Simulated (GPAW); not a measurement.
In2Pt (Damiaoite):

```xyz
3
Lattice="0.0000 3.1820 3.1820 3.1820 0.0000 3.1820 3.1820 3.1820 0.0000" Properties=species:S:1:pos:R:3 pbc="T T T"
Pt    0.0000    0.0000    0.0000
In    4.7730    4.7730    4.7730
In    1.5910    1.5910    1.5910
```

Base run:

```yaml
Program: GPAW 26.7.0
Functional: PBE
Potentials_or_basis: GPAW PAW data sets (gpaw-data 1.2.1)
Cutoff: 600 eV
Basis: pw
k_mesh: 7 × 7 × 7
Occupations: gaussian, width 0.05 eV
Spin: no spin polarisation
```

Its results: band gap on the k mesh none (metal or under the smearing width); pressure 5.0 GPa.

**Question.** The run is repeated on the same cell with these changes: functional from PBE to PBEsol; potentials or basis from GPAW PAW data sets (gpaw-data 1.2.1) to PAW data sets generated in the run's folder for this functional. What comes out?

**Answer.** Band gap on the k mesh none (metal or under the smearing width); pressure 0.0 GPa.

Wall time of the runs with 3 atoms in the input: PBE single point, 30 s; PBEsol single point, 34 s. They ran on one thread of Arm Neoverse V2. Each time covers all that its run computed. The hosts were shared with other jobs.
